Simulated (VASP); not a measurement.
Crystal: FeBiO3.

```
CELL_PARAMETERS angstrom
2.79380 1.61300 4.62233
-2.79380 1.61300 4.62233
0.00000 -3.22600 4.62233
ATOMIC_POSITIONS crystal
Fe 0.22120 0.22120 0.22120
Fe 0.72120 0.72120 0.72120
Bi 0.00000 0.00000 0.00000
Bi 0.50000 0.50000 0.50000
O 0.39730 0.52330 0.94230
O 0.94230 0.39730 0.52330
O 0.52330 0.94230 0.39730
O 0.44230 0.02330 0.89730
O 0.02330 0.89730 0.44230
O 0.89730 0.44230 0.02330
```

Base run:

- Program: VASP 6.6.1
- Functional: PBEsol
- Potentials or basis: VASP PAW PBE potentials, release 64 (Fe, Bi_d, O)
- Cutoff: 520 eV
- k mesh: 5 × 5 × 5
- Occupations: fermi-dirac, width 0.02 eV
- Spin: collinear spin, ferromagnetic start
- Starting moments: [5.0, 5.0, 0.0, 0.0, 0.0, 0.0, 0.0, 0.0, 0.0, 0.0] μB
- Hubbard terms: Fe d U = 4.0 eV

Its results: band gap on the k mesh 1.26 eV, indirect (least direct gap 1.29 eV); pressure -1.8 GPa; net moment 10.00 μB per cell; site moments Fe +4.31; Bi +0.02; O +0.19 μB; largest force 0.447 eV/Å.

The run is repeated on the same cell with these changes: functional from PBEsol to LDA; potentials or basis from VASP PAW PBE potentials, release 64 (Fe, Bi_d, O) to VASP PAW LDA potentials, release 64 (Fe, Bi_d, O). What comes out?

Band gap on the k mesh 0.99 eV, indirect (least direct gap 1.00 eV); pressure -6.6 GPa; net moment 10.00 μB per cell; site moments Fe +4.26; Bi +0.02; O +0.20 μB; largest force 0.434 eV/Å.

Caveats: spin-orbit coupling is left out, which as a rule narrows the gap of such compounds by several tenths of an eV; an odd mesh through Γ misses points on the zone boundary, where band edges often lie; only a ferromagnetic start was run, and an antiferromagnetic order may lie lower in energy; the PAW data sets were made with another functional, which shifts forces and pressure a little (some runs).

Cost: of two timed runs behind this (inputs of 10 atoms), the shorter took 3.7 min of wall time and the longer 3.9 min, on one MPI rank of Intel Xeon Platinum 8559C (Emerald Rapids). Launch command: `mpirun -np 1 vasp_std > vasp.out`. The hosts were shared with other jobs.
